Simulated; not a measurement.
Write the native input for the program that does the following.

- Task: single point
- Functional: PBEsol0
- Potentials or basis: built-in PAW
- Cutoff: 420 eV (not typed: the program's choice for these potentials)
- k mesh: 4 × 4 × 4
- Occupations: fermi-dirac, width 0.05 eV
- Spin: no spin polarisation

The system is In2Au.

```
Au In
1.0
     0.00000    3.25100    3.25100
     3.25100    0.00000    3.25100
     3.25100    3.25100    0.00000
Au In
1 2
Direct
  0.00000 0.00000 0.00000
  0.75000 0.75000 0.75000
  0.25000 0.25000 0.25000
```

The input as run:

input

```
crystal:
  lattice:
    - [0.0, 3.251, 3.251]
    - [3.251, 0.0, 3.251]
    - [3.251, 3.251, 0.0]
  atoms:
    - { symbol: Au, position: [0.0, 0.0, 0.0] }
    - { symbol: In, position: [0.75, 0.75, 0.75] }
    - { symbol: In, position: [0.25, 0.25, 0.25] }
hamiltonian:
  xc: { exchange: pbesol, correlation: pbesol, exx: { coeff: 0.25 } }
  pseudopotentials: { kind: paw }
kpoints:
  mp_grid: { grid: [4, 4, 4] }
scf:
  occupations: { method: fermi_dirac, width: 0.05 }
output:
  forces: true
  stress: true
  eigenvalues: true
```

Results of the run:

* Pressure: -0.2 GPa
* Band gap on the k mesh: none (metal or under the smearing width)

Caveat: the k mesh is coarse (spacing up to 0.42 Å⁻¹), so the values aren't converged, least of all with exact exchange; the PAW data sets come from PBE, with cores solved anew for the run's functional, which leaves a small shift of forces and pressure; the thresholds are loose for stress.

Run time: 15 s on 1 × NVIDIA H100 80GB HBM3 with 2 threads of AMD EPYC 7R13 Processor (Zen 3), on a shared host, peak memory 1.9 GiB.
